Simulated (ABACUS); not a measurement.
# HfB (Fm-3m) in ABACUS: further runs

Runs on HfB. Level: PBE. Tasks: single point.

Everything below comes from runs of ABACUS 3.10.1. Logs are shortened: lines on timing, memory, paths and dates and some standing lists are left out, and cuts for length are marked.

## Step 1: The structure

It takes space group Fm-3m (No. 225, cubic). The conventional cell has a = 4.620 Å, b = 4.620 Å, c = 4.620 Å, α = 90.00°, β = 90.00°, γ = 90.00°. Hf (site symmetry m-3m) has 6 B at 2.31 Å as nearest neighbours. Around B (site symmetry m-3m) lie 6 Hf at 2.31 Å.

## Step 2: Single point, PBE

INPUT

```
INPUT_PARAMETERS
suffix              HfB
calculation         scf
basis_type          lcao
pseudo_dir          ./
orbital_dir         ./
symmetry            1
dft_functional      pbe
ecutwfc             100
pseudo_rcut         10
nspin               1
nbands              12
ks_solver           genelpa
smearing_method     fd
smearing_sigma      0.00367493
scf_thr             1e-07
scf_nmax            100
mixing_type         broyden
mixing_beta         0.7
cal_force           1
cal_stress          1
out_mul             1
```

STRU

```
ATOMIC_SPECIES
Hf 178.4900 Hf.upf
B 10.8100 B.upf

NUMERICAL_ORBITAL
Hf_confined-atom_8au_3s2p2d1f.orb
B_confined-atom_7au_2s2p1d.orb

LATTICE_CONSTANT
1.8897261246

LATTICE_VECTORS
0.0000000000 2.3100000000 2.3100000000
2.3100000000 0.0000000000 2.3100000000
2.3100000000 2.3100000000 0.0000000000

ATOMIC_POSITIONS
Direct

Hf
0.0
1
0.5000000000 0.5000000000 0.5000000000 1 1 1

B
0.0
1
0.0000000000 0.0000000000 0.0000000000 1 1 1
```

KPT

```
K_POINTS
0
Gamma
10 10 10 0 0 0
```

Potentials or basis: PseudoDojo NC SR 0.4.1 PBE standard, DZP LCAO (the cutoffs set its grid).

Launch:

```sh
OMP_NUM_THREADS=1 mpirun -np 4 abacus > log
```

running log:

```text
ABACUS v3.10.1

               Atomic-orbital Based Ab-initio Computation at UStc

 ------------------------------------------------------------------------------------

 READING GENERAL INFORMATION
                           global_out_dir = OUT.HfB/
                           global_in_card = INPUT
                               pseudo_dir = ./
                              orbital_dir = ./
                                    DSIZE = 4
                                    GSIZE = 1

 READING UNITCELL INFORMATION
                                    ntype = 2
                  lattice constant (Bohr) = 1.88973
              lattice constant (Angstrom) = 1

 READING ATOM TYPE 1
                               atom label = Hf
                      L=0, number of zeta = 3
                      L=1, number of zeta = 2
                      L=2, number of zeta = 2
                      L=3, number of zeta = 1
             number of atom for this type = 1

 READING ATOM TYPE 2
                               atom label = B
                      L=0, number of zeta = 2
                      L=1, number of zeta = 2
                      L=2, number of zeta = 1
             number of atom for this type = 1

                        TOTAL ATOM NUMBER = 2
DIRECT COORDINATES
    atom                   x                   y                   z     mag                  vx                  vy                  vz
taud_Hf1            0.5000000000        0.5000000000        0.5000000000  0.0000        0.0000000000        0.0000000000        0.0000000000
taud_B1            0.0000000000        0.0000000000        0.0000000000  0.0000        0.0000000000        0.0000000000        0.0000000000

                          Volume (Bohr^3) = 166.365
                             Volume (A^3) = 24.6528

 Lattice vectors: (Cartesian coordinate: in unit of a_0)
                   +0               +2.31               +2.31
                +2.31                  +0               +2.31
                +2.31               +2.31                  +0
 Reciprocal vectors: (Cartesian coordinate: in unit of 2 pi/a_0)
             -0.21645            +0.21645            +0.21645
             +0.21645            -0.21645            +0.21645
             +0.21645            +0.21645            -0.21645
 The esolver type has been set to : ksdft_lcao

                PAO radial cut off (Bohr) = 10

 Read in pseudopotential file is Hf.upf
                     pseudopotential type = NC
          exchange-correlation functional = PBE
                 nonlocal core correction = 1
                        valence electrons = 12
                                     lmax = 3
                           number of zeta = 4
                     number of projectors = 8
[... 201 lines left out ...]
                                BoxNumber = [ 11, 11, 11 ]

 SETUP EXTENDED REAL SPACE GRID FOR GRID INTEGRATION
                          real space grid = [ 40, 40, 40 ]
                 big cell numbers in grid = [ 8, 8, 8 ]
             meshcell numbers in big cell = [ 5, 5, 5 ]
                        extended fft grid = [ 13, 13, 13 ]
                dimension of extened grid = [ 35, 35, 35 ]
                            UnitCellTotal = 125
              Atom number in sub-FFT-grid = 2
    Local orbitals number in sub-FFT-grid = 39
                                ParaV.nnr = 36724
                                 init_chg = atomic

 LCAO ALGORITHM --------------- ION=   1  ELEC=   1--------------------------------

 Density error is 0.104497717102
----------------------------------------------------------
     Energy           Rydberg                 eV
----------------------------------------------------------
 E_KohnSham     -118.6780903118      -1614.6982559989
 E_Harris       -120.0447927560      -1633.2931967112
 E_Fermi        1.0652874050         14.4939787161
----------------------------------------------------------
[... 69 lines left out ...]
 Density error is 4.49898924604e-08
----------------------------------------------------------
     Energy           Rydberg                 eV
----------------------------------------------------------
 E_KohnSham     -118.7393478516      -1615.5317075861
 E_KS(sigma->0) -118.7389370885      -1615.5261188668
 E_Harris       -118.7393481006      -1615.5317109742
 E_band         -6.4778281373        -88.1353733318
 E_one_elec     -11.3941100271       -155.0248200076
 E_Hartree      13.1737438312        179.2379800969
 E_xc           -31.1828911869       -424.2650002555
 E_Ewald        -89.3352689426       -1215.4686899813
 E_entropy(-TS) -0.0008215263        -0.0111774386
 E_descf        0.0000000000         0.0000000000
 E_exx          0.0000000000         0.0000000000
 E_Fermi        1.0911657871         14.8460721679
----------------------------------------------------------

 charge density convergence is achieved
 final etot is -1615.5317076 eV
 EFERMI = 14.846072168 eV

 STATE ENERGY(eV) AND OCCUPATIONS    NSPIN == 1
 1/47 kpoint (Cartesian) = 0.0000 0.0000 0.0000 (683 pws)
       1       -44.9370     0.00200000
       2       -13.4430     0.00200000
       3       -13.4430     0.00200000
       4       -13.4430     0.00200000
       5        5.29347     0.00200000
       6        17.0696    9.71998e-23
       7        17.0696    9.71998e-23
       8        17.0696    9.71998e-23
       9        18.8510    3.26783e-38
      10        18.8510    3.26783e-38
      11        18.8510    3.26783e-38
      12        19.0898    2.75537e-40
[... 57 lines left out ...]
 6/47 kpoint (Cartesian) = 0.10823 0.10823 0.10823 (688 pws)
       1       -44.8916     0.00800000
       2       -14.1755     0.00800000
       3       -13.5221     0.00800000
       4       -13.5221     0.00800000
       5        9.83901     0.00800000
       6        10.8086     0.00800000
       7        13.4745     0.00800000
       8        13.4745     0.00800000
       9        21.4163    6.83581e-60
      10        21.4163    6.83581e-60
      11        22.4981    2.74487e-69
      12        23.3763    6.46628e-77

[... levels at 41 further k points ...]

 correction force for each atom along direction 1 is 9.24347e-15
 correction force for each atom along direction 2 is -7.84943e-15
 correction force for each atom along direction 3 is 1.78330e-14
------------------------------------------------------------------------------------------
 TOTAL-FORCE (eV/Angstrom)
------------------------------------------------------------------------------------------
                       Hf1         0.0000000000         0.0000000000         0.0000000000
                        B1         0.0000000000         0.0000000000         0.0000000000
------------------------------------------------------------------------------------------

----------------------------------------------------------------
 TOTAL-STRESS (KBAR)
----------------------------------------------------------------
       315.4891970696        -0.0000000000        -0.0000000000
        -0.0000000000       315.4891970696        -0.0000000000
        -0.0000000000        -0.0000000000       315.4891970696
----------------------------------------------------------------
 TOTAL-PRESSURE: 315.489197 KBAR

 --------------------------------------------
 !FINAL_ETOT_IS -1615.5317075861453304 eV
 --------------------------------------------
```

stdout:

```text
ABACUS v3.10.1

               Atomic-orbital Based Ab-initio Computation at UStc

%%%%%%%%%%%%%%%%%%%%%%%%%%%%%%%%%%%%%%%%%%%%%%%%%%%%%%%%%%%%%%%%%%%%%%%%%%%%%%%%%%%%%%%%%%%%%%%%%%%%%%%%%
 Warning: the number of valence electrons in pseudopotential > 4 for Hf: [Xe] 4f14 5d2 6s2
[... 34 lines left out ...]
 TOTAL-STRESS (KBAR)
----------------------------------------------------------------
       315.4891970696        -0.0000000000        -0.0000000000
        -0.0000000000       315.4891970696        -0.0000000000
        -0.0000000000        -0.0000000000       315.4891970696
----------------------------------------------------------------
 TOTAL-PRESSURE: 315.489197 KBAR
```

mulliken.txt:

```text
 0
CALCULATE THE MULLIkEN ANALYSIS FOR EACH ATOM
 Total charge:	15
Decomposed Mulliken populations
[... 55 lines left out ...]
px                                     1             -0.0200
py                                     1              0.0039
SUM OVER M                                           -0.0679
SUM OVER M+Zeta                                       1.9507

dz^2                                   0              0.0357
dxz                                    0              0.0130
dyz                                    0              0.0375
dx^2-y^2                               0              0.0209
dxy                                    0              0.0931
SUM OVER M                                            0.2003
SUM OVER M+Zeta                                       0.2003

SUM OVER M+Zeta+L                                     3.8123

Total Charge on atom:                  B              3.8123
```

Wall time 7.3 s (4 MPI ranks of AMD EPYC 7B13 (Zen 3), shared host); peak memory 0.44 GiB.

Results:

```yaml
Free_energy: -1615.5317 eV
Pressure: 31.5 GPa
Band_gap_on_the_k_mesh: none (metal or under the smearing width)
Mulliken_charges: Hf +0.81; B -0.81 e
```

Levels at points of the mesh, in eV from the Fermi level:
| k point | band 6 | band 7 | band 8 | band 9 | band 10 | band 11 |
| --- | --- | --- | --- | --- | --- | --- |
| (0.00, 0.00, 0.00) | 2.22 | 2.22 | 2.22 | 4.00 | 4.00 | 4.00 |
| (0.50, 0.50, 0.50) | -4.04 | -1.37 | -1.37 | 6.57 | 6.57 | 7.65 |
| (0.50, 0.50, 0.00) | -1.07 | -0.91 | 2.40 | 2.40 | 6.27 | 7.94 |

Caveat: the atomic orbitals were generated for these runs and aren't a published set; Mulliken charges move with the basis; the pressure on the cell as given is tens of GPa; the basis of atomic orbitals isn't converged, which shifts pressures, moduli and gaps.

## Step 3: Single point, PBE (atoms moved at random, drawn with an rms of 0.05 Å)

INPUT, as its differences from that of step 2:

```diff
@@ -22 +22,4 @@
 out_mul             1
+out_chg             1
+out_pot             2
+out_elf             1
```

STRU, as its differences from that of step 2:

```diff
@@ -22,3 +22,3 @@
 1
-0.5000000000 0.5000000000 0.5000000000 1 1 1
+0.4967940000 0.5114140000 0.5084570000 1 1 1
 
@@ -27,2 +27,2 @@
 1
-0.0000000000 0.0000000000 0.0000000000 1 1 1
+-0.0096450000 -0.0053920000 -0.0071830000 1 1 1
```

KPT is that of step 2.

Potentials or basis: PseudoDojo NC SR 0.4.1 PBE standard, DZP LCAO (the cutoffs set its grid).

Launch:

```sh
OMP_NUM_THREADS=1 mpirun -np 4 abacus > log
```

running log:

```text
ABACUS v3.10.1

               Atomic-orbital Based Ab-initio Computation at UStc

 ------------------------------------------------------------------------------------

 READING GENERAL INFORMATION
                           global_out_dir = OUT.HfB/
                           global_in_card = INPUT
                               pseudo_dir = ./
                              orbital_dir = ./
                                    DSIZE = 4
                                    GSIZE = 1

 READING UNITCELL INFORMATION
                                    ntype = 2
                  lattice constant (Bohr) = 1.88973
              lattice constant (Angstrom) = 1

 READING ATOM TYPE 1
[... 448 lines left out ...]
       6        10.8079     0.00200000
       7        13.4927     0.00200000
       8        13.5285     0.00200000
       9        21.3818    5.00870e-60
      10        21.3895    4.28890e-60
      11        22.4738    1.63845e-69
      12        23.2737    1.84872e-76

[... levels at 498 further k points ...]

 correction force for each atom along direction 1 is 7.36178e-07
 correction force for each atom along direction 2 is -6.15031e-07
 correction force for each atom along direction 3 is -5.46865e-07
------------------------------------------------------------------------------------------
 TOTAL-FORCE (eV/Angstrom)
------------------------------------------------------------------------------------------
                       Hf1        -0.8515074525        -0.5742024239        -0.6049606815
                        B1         0.8515074525         0.5742024239         0.6049606815
------------------------------------------------------------------------------------------

----------------------------------------------------------------
 TOTAL-STRESS (KBAR)
----------------------------------------------------------------
       328.9104646778        -5.3588726495        -5.6473987452
        -5.3588726495       319.7799384228        -3.8072219195
        -5.6473987452        -3.8072219195       320.6209961400
----------------------------------------------------------------
 TOTAL-PRESSURE: 323.103800 KBAR

 --------------------------------------------
 !FINAL_ETOT_IS -1615.4697068898926773 eV
 --------------------------------------------
```

stdout:

```text
ABACUS v3.10.1

               Atomic-orbital Based Ab-initio Computation at UStc

%%%%%%%%%%%%%%%%%%%%%%%%%%%%%%%%%%%%%%%%%%%%%%%%%%%%%%%%%%%%%%%%%%%%%%%%%%%%%%%%%%%%%%%%%%%%%%%%%%%%%%%%%
 Warning: the number of valence electrons in pseudopotential > 4 for Hf: [Xe] 4f14 5d2 6s2
[... 35 lines left out ...]
 TOTAL-STRESS (KBAR)
----------------------------------------------------------------
       328.9104646778        -5.3588726495        -5.6473987452
        -5.3588726495       319.7799384228        -3.8072219195
        -5.6473987452        -3.8072219195       320.6209961400
----------------------------------------------------------------
 TOTAL-PRESSURE: 323.103800 KBAR
```

mulliken.txt:

```text
 0
CALCULATE THE MULLIkEN ANALYSIS FOR EACH ATOM
 Total charge:	15
Decomposed Mulliken populations
[... 55 lines left out ...]
px                                     1             -0.0226
py                                     1             -0.0224
SUM OVER M                                           -0.0674
SUM OVER M+Zeta                                       1.9497

dz^2                                   0              0.0284
dxz                                    0              0.0474
dyz                                    0              0.0477
dx^2-y^2                               0              0.0284
dxy                                    0              0.0475
SUM OVER M                                            0.1994
SUM OVER M+Zeta                                       0.1994

SUM OVER M+Zeta+L                                     3.8115

Total Charge on atom:                  B              3.8115
```

Wall time 16 s (4 MPI ranks of AMD EPYC 7B13 (Zen 3), shared host); peak memory 0.56 GiB.

Results:

| Quantity | Value |
| --- | --- |
| Free energy | -1615.4697 eV |
| Pressure | 32.3 GPa |
| Largest force | 1.192 eV/Å |
| Band gap on the k mesh | none (metal or under the smearing width) |
| Mulliken charges | Hf +0.81; B -0.81 e |

Forces in eV/Å, atoms in the order of the input:
```
Hf  -0.852 -0.574 -0.605
B    0.852  0.574  0.605
```

Caveat: the atomic orbitals were generated for these runs and aren't a published set; Mulliken charges move with the basis; the basis of atomic orbitals isn't converged, which shifts pressures, moduli and gaps.

## Step 4: Single point, PBE

INPUT, as its differences from that of step 3:

```diff
@@ -22,4 +22 @@
 out_mul             1
-out_chg             1
-out_pot             2
-out_elf             1
```

STRU

```
ATOMIC_SPECIES
Hf 178.4900 Hf.upf
B 10.8100 B.upf

NUMERICAL_ORBITAL
Hf_confined-atom_8au_2s1p1d.orb
B_confined-atom_7au_1s1p.orb

LATTICE_CONSTANT
1.8897261246

LATTICE_VECTORS
0.0000000000 2.3100000000 2.3100000000
2.3100000000 0.0000000000 2.3100000000
2.3100000000 2.3100000000 0.0000000000

ATOMIC_POSITIONS
Direct

Hf
0.0
1
0.5000000000 0.5000000000 0.5000000000 1 1 1

B
0.0
1
0.0000000000 0.0000000000 0.0000000000 1 1 1
```

KPT is that of step 3.

Potentials or basis: PseudoDojo NC SR 0.4.1 PBE standard, SZ LCAO (the cutoffs set its grid).

Launch:

```sh
OMP_NUM_THREADS=1 mpirun -np 4 abacus > log
```

Run time: 2.7 s. Hardware: 4 MPI ranks of AMD EPYC 7B13 (Zen 3), shared host; peak memory 0.4 GiB.

The run converged, but some of its settings lie outside the range that counts as converged, so its numbers aren't taken as properties of the crystal.

What came out:

```
Free energy            : -1614.9723 eV
Pressure               : 32.5 GPa
Band gap on the k mesh : none (metal or under the smearing width)
Mulliken charges       : Hf +0.78; B -0.78 e
```

Caveat: the atomic orbitals were generated for these runs and aren't a published set; Mulliken charges move with the basis; the pressure on the cell as given is tens of GPa; the basis of atomic orbitals isn't converged, which shifts pressures, moduli and gaps.
